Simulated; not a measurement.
The system is EuZn2P2.

```
Eu Zn P
1.0
     4.06419    0.00000    0.00000
    -2.03209    3.51969    0.00000
     0.00000    0.00000    6.91073
Eu Zn P
1 2 2
Direct
  0.00000 0.00000 0.00000
  0.33333 0.66667 0.63406
  0.66667 0.33333 0.36594
  0.33333 0.66667 0.27023
  0.66667 0.33333 0.72977
```

The cell is a database's computed one.

Base run:

| Property | Result |
| --- | --- |
| Program | unnamed code |
| Functional | PBEsol |
| Potentials or basis | built-in PAW |
| Cutoff | 420 eV (not typed: the program's choice for these potentials) |
| k mesh | 8 × 8 × 4 |
| Occupations | fermi-dirac, width 0.05 eV |
| Spin | no spin polarisation |

Its results: band gap on the k mesh none (metal or under the smearing width); pressure -5.9 GPa; largest force 0.409 eV/Å.

**Question.** The run is repeated on the same cell with these changes: spin from no spin polarisation to collinear spin, random start. What comes out?

**Answer.** Band gap on the k mesh none (metal or under the smearing width); pressure -3.2 GPa; net moment -6.99 μB per cell; site moments Eu -6.72; Zn -0.00; P +0.02 μB; largest force 0.138 eV/Å.

Caveats: without U or exact exchange the f levels are misplaced, which can close gaps and shift moments and volumes; the PAW data sets come from PBE, with cores solved anew for the run's functional, which leaves a small shift of forces and pressure; spin-orbit coupling is left out, which moves the levels of the heavy elements (some runs); a cell with one magnetic atom can't hold antiferromagnetic order, which such compounds often take (some runs).

Cost: of two timed runs behind this (PBEsol single point; inputs of 5 atoms), the shorter took 3.1 s of wall time and the longer 6.4 s, on 2 threads of Intel Xeon 6975P-C (Granite Rapids). Launch command: `dft run input.yaml --threads 2 --pin off --max-ram 5632MiB --backend cpu --events-out ev --progress --plain --runs-dir out`. The hosts were shared with other jobs. The program was a development build.
